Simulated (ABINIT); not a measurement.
MnSe:

```
Se Mn
1.0
     0.00000    2.73429    2.73429
     2.73429    0.00000    2.73429
     2.73429    2.73429    0.00000
Se Mn
1 1
Direct
  0.50000 0.50000 0.50000
  0.00000 0.00000 0.00000
```

The cell is a database's computed one.

- Program: ABINIT 10.8.3 (patched build)
- Task: relaxation of cell and atoms
- Functional: PBEsol
- Potentials or basis: PseudoDojo NC SR PBEsol v0.4.1 standard
- Cutoff: 1306 eV
- k mesh: 6 × 6 × 6
- Occupations: fermi-dirac, width 0.05 eV
- Spin: collinear spin, ferromagnetic start
- Starting moments: [0.0, 4.0] μB

At the start: pressure -6.2 GPa; volume 20.44 Å³/atom.

Where does the relaxation end?

Over 6 steps the energy falls by 52.1 meV/atom and the volume is 18.17 Å³/atom (-11.1 %); space group Fm-3m (No. 225, to 0.05 Å); moment 4.45 μB per cell.

Step by step:
```tsv
step	energy change (eV)	largest force (eV/Å)	pressure (GPa)	volume (Å³)
1	0.0000	0.0000	-6.24	40.89
2	-0.0285	0.0000	-5.51	40.11
3	-0.0964	0.0000	2.61	35.35
4	-0.1032	0.0000	-0.89	36.71
5	-0.1043	0.0000	-0.05	36.36
6	-0.1043	0.0000	0.00	36.34
```

Final structure:
```yaml
crystal:
  lattice:
    - [0.00000, 2.62885, 2.62885]
    - [2.62885, 0.00000, 2.62885]
    - [2.62885, 2.62885, 0.00000]
  atoms:
    - { symbol: Se, position: [0.50000, 0.50000, 0.50000] }
    - { symbol: Mn, position: [0.00000, 0.00000, 0.00000] }
```

Caveat: a cell with one magnetic atom can't hold antiferromagnetic order, which such compounds often take.

The PBEsol cell relaxation behind this (2 atoms in its input) took 4.9 min on 4 MPI ranks of Arm Neoverse V1. Launch command: `mpirun --bind-to none -np 4 abinit run.abi > log 2>&1`. The host was shared, so the time is rough.
